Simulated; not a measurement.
**Calculated with an electronic-structure code: LiIn, single run**

Run with:

```bash
dft run input.yaml --threads 1 --pin off --max-ram 2560MiB --backend cpu --events-out ev --progress --plain --runs-dir out
```

The input file (plane waves):

```yaml
crystal:
  lattice:
    - [0.0, 3.434824, 3.434824]
    - [3.434824, 0.0, 3.434824]
    - [3.434824, 3.434824, 0.0]
  atoms:
    - { symbol: In, position: [0.0, 0.0, 0.0] }
    - { symbol: In, position: [0.25, 0.25, 0.25] }
    - { symbol: Li, position: [0.5, 0.5, 0.5] }
    - { symbol: Li, position: [0.75, 0.75, 0.75] }
  symmetry: { tolerance: 0.0003 }
kpoints:
  mp_grid: { grid: [5, 5, 5], shift: [0, 0, 0] }
magnetization:
  spin_polarized: false
scf:
  occupations: { method: cold, width: 0.15 }
hamiltonian:
  pseudopotentials: { kind: paw }
  xc: pbe
basis:
  ecutwfc: "400 eV"
output:
  forces: true
  stress: true
  eigenvalues: true
```

Origin of the cell: a database entry, scaled a little.

Output (shortened):

```
SCF iter   1: F=—  HF=-11606.020654 eV  Δρ=8.36e-4  dr2=5.49e-4
SCF iter   2: F=—  HF=-11606.018419 eV  S|Δr|=    0.00e0  Δρ=4.27e-4  dr2=1.84e-4
SCF iter   3: F=—  HF=-11606.018394 eV  S|Δr|=    0.00e0  Δρ=1.15e-4  dr2=6.06e-6  defer=2
SCF iter   4: F=—  HF=-11606.018385 eV  S|Δr|=    0.00e0  Δρ=5.42e-5  dr2=1.47e-6  defer=2
SCF iter   5: F=-11606.018388 eV  HF=-11606.018388 eV  S|Δr|=    0.00e0  Δρ=1.15e-5  dr2=8.10e-8
SCF 1 converged in 5 iterations: F = -11606.018388 eV  dr2 = 8.10e-8
SCF converged after 5 iterations
Stability not checked: this state was not tested for a lower state beside it, because cold or Methfessel-Paxton smearing, or corrected tetrahedra, fill the levels in a way that the test cannot read (fill_not_monotonic; […]
Free energy (F): -11606.018388 eV
Harris-Foulkes:  -11606.018388 eV  (|F-HF|=8.29e-10)
Internal energy: -11606.013981 eV  (E = F + TS)
E sigma→0 (E₀):  -11606.016919 eV
Entropy (-TS):   -0.004406 eV (-1.102 meV/atom)
Fermi energy:    8.003598 eV
--- Per-component energies (eV) ---
  E_band       = -262.989056
  E_kinetic    = 529.800286
  E_local      = -2757.292739  (includes V_loc(G=0)·N_el)
  E_nonlocal   = 665.437027
  E_hartree    = 1078.514123
  E_xc         = -452.682596
  E_vxc        = -227.221899  (∫ρ·V_xc dr)
  E_paw        = -8350.636129  (= ΣΔE_a)
  E_vpaw       = -630.726161  (= ΣTr[D̂ρ^β])
  E_aug_tail   = -0.000052  (compensation charges beyond the density's cutoff)
  E_ewald      = -2319.153902
  E_smearing   = -0.004406  (= −TS)
  Σ components = -11606.018388   (vs F -11606.018388, Δ=0.00e0)
--- Forces (eV/Å), atoms counted from 1 ---
  atom   1  In    -0.000000     0.000000     0.000000
  atom   2  In    -0.000000     0.000000     0.000000
  atom   3  Li    -0.000000     0.000000     0.000000
  atom   4  Li    -0.000000     0.000000    -0.000000
  max |Σ_I F_I| component: 1.90e-16 eV/Å
--- Stress (GPa, compression-positive) ---
       -0.072349       0.000000      -0.000000
        0.000000      -0.072349      -0.000000
       -0.000000      -0.000000      -0.072349
  P = ⅓ Tr σ = -0.0723 GPa (-0.723 kbar)
```

Caveats: the cutoff lies below the datasets' advice; the k mesh is coarse if the cell is a metal.

Time: 0.66 s on 1 thread of AMD EPYC 9R45 96-Core Processor (Zen 5) (shared host), peak memory 0.36 GiB, from the program's own first density.
